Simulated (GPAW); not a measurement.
**AlAs in GPAW: convergence with plane-wave cutoff (eV)**

Input of the first run (plane-wave cutoff (eV) 200); the others differ in this setting and in those tied to it:

File run.py:

```python
from ase import Atoms
from ase.dft.bandgap import bandgap
from ase.io import write
from ase.units import GPa
from gpaw import GPAW, PW, setup_paths

setup_paths.insert(0, '.')

atoms = Atoms(['As', 'As', 'Al', 'Al'],
              cell=[[4.002394052, 0.0, 0.0],
                    [-2.001197026, 3.466174925, 0.0],
                    [0.0, 0.0, 6.577805]],
              scaled_positions=[[0.6666666667, 0.3333333333, 0.875317],
                                [0.3333333333, 0.6666666667, 0.375317],
                                [0.6666666667, 0.3333333333, 0.500683],
                                [0.3333333333, 0.6666666667, 0.000683]],
              pbc=True)

calc = GPAW(mode=PW(200),
            xc='PBE',
            kpts={'size': (6, 6, 3), 'gamma': True},
            occupations={'name': 'fermi-dirac', 'width': 0.05},
            setups={'Al': 'jth', 'As': 'jth'},
            nbands=-10,
            convergence={'density': 1e-05, 'energy': 1e-05},
            maxiter=100,
            txt='gpaw.txt')
atoms.calc = calc
energy = atoms.get_potential_energy()
forces = atoms.get_forces()
stress = atoms.get_stress()
calc.write('gs.gpw')
write('result.traj', atoms)
print(f'Energy: {energy:.6f} eV')
print('Forces (eV/A):')
print(forces.round(4))
print('Stress (GPa):', (stress / GPa).round(3))
print('Fermi level:', round(calc.get_fermi_level(), 4), 'eV')
print(f'Gap: {bandgap(calc)[0]:.4f} eV, direct: {bandgap(calc, direct=True)[0]:.4f} eV')
```

Potentials or basis: JTH PAW 2.0, PBE, pw.

Command:

```bash
$ OMP_NUM_THREADS=1 python run.py
```

Measurements of this composition are mostly on another form, of space group No. 216.

Hardware: 1 thread of AMD EPYC 7R13 Processor (Zen 3) (shared host).

| plane-wave cutoff (eV) | energy less the tightest run, at zero smearing (meV/atom) | pressure (GPa) | largest force (eV/Å) | gap on the mesh (eV) | SCF cycles | CPU time (s) | peak memory (GiB) |
| --- | --- | --- | --- | --- | --- | --- | --- |
| 200 | 1494.93 | -56.47 | 0.004 | 1.736 | 10 | 7.9 | 0.13 |
| 250 | 176.51 | -7.22 | 0.026 | 1.731 | 10 | 8.2 | 0.14 |
| 300 | 14.18 | 1.19 | 0.006 | 1.734 | 10 | 9.1 | 0.14 |
| 350 | 4.77 | 2.08 | 0.011 | 1.735 | 10 | 13 | 0.15 |
| 400 | 3.71 | 2.01 | 0.011 | 1.735 | 10 | 11 | 0.16 |
| 500 | 1.90 | 2.06 | 0.011 | 1.736 | 10 | 18 | 0.17 |
| 600 | 1.74 | 2.04 | 0.011 | 1.736 | 10 | 20 | 0.19 |
| 800 | 1.31 | 2.03 | 0.011 | 1.736 | 10 | 34 | 0.23 |
| 1000 | 0.00 | 2.04 | 0.011 | 1.736 | 10 | 35 | 0.28 |

Against the tightest run, the pressure stays within 0.1 GPa from 350 on; the largest force stays within 0.005 eV/Å from 350 on; the gap on the mesh stays within 0.01 eV from 200 on. Not settled before the last step: the energy (to 1 meV/atom). The tightest run that finished is the yardstick and may itself not be fully converged.

Caveat, for the tightest run too: the program truncates these outside data sets; an odd mesh through Γ misses points on the zone boundary, where band edges often lie.
